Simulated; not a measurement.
Wanted: the native input for a run.

```yaml
Task: relaxation of cell and atoms
Functional: PBEsol
Potentials_or_basis: all-electron LAPW, scalar-relativistic
Basis_error_allowed: 0.002 eV/atom
k_mesh: 8 × 8 × 8
Occupations: fermi-dirac, width 0.05 eV
Spin: no spin polarisation
Target_pressure: 5 GPa
```

The system is CaF2 (Fluorite).

```
CELL_PARAMETERS angstrom
0.00000 2.73100 2.73100
2.73100 0.00000 2.73100
2.73100 2.73100 0.00000
ATOMIC_POSITIONS crystal
Ca 0.00000 0.00000 0.00000
F 0.75000 0.75000 0.75000
F 0.25000 0.25000 0.25000
```

One way to write it, as run:

input.yaml

```yaml
crystal:
  lattice:
    - [0.0, 2.731, 2.731]
    - [2.731, 0.0, 2.731]
    - [2.731, 2.731, 0.0]
  atoms:
    - { symbol: Ca, position: [0.0, 0.0, 0.0] }
    - { symbol: F, position: [0.75, 0.75, 0.75] }
    - { symbol: F, position: [0.25, 0.25, 0.25] }
kpoints:
  mp_grid: { grid: [8, 8, 8] }
scf:
  occupations: { method: fermi_dirac, width: 0.05 }
hamiltonian:
  xc: pbesol
  pseudopotentials: { kind: all_electron, lapw: { basis_error: 0.002 } }
output:
  forces: true
  stress: true
relax:
  f_tol: 0.005
  max_steps: 60
  cell: { p_target: 5 }
```

Potentials or basis: all-electron LAPW, scalar-relativistic.

Launch:

```bash
$ dft run input.yaml --threads 2 --pin off --max-ram 8192MiB --backend cpu --events-out ev --progress --plain --runs-dir out
```

Results of the run:

| Item | Value |
| --- | --- |
| Relaxed volume | 12.61 Å³/atom |
| Relaxed cell | a = 3.768 Å, b = 3.768 Å, c = 3.768 Å, α = 60.00°, β = 60.00°, γ = 60.00° |
| Space group after relaxing (to 0.05 Å) | Fm-3m (No. 225) |
| Energy change on relaxing (the enthalpy is what falls) | +8.0 meV/atom |
| Ionic steps | 5 |
| Pressure after relaxing | 5.0 GPa |
| Band gap on the k mesh | 7.54 eV |

Run time: 5.6 s on 2 threads of Intel(R) Xeon(R) 6975P-C (Granite Rapids), with other jobs on the host, peak memory 0.32 GiB.
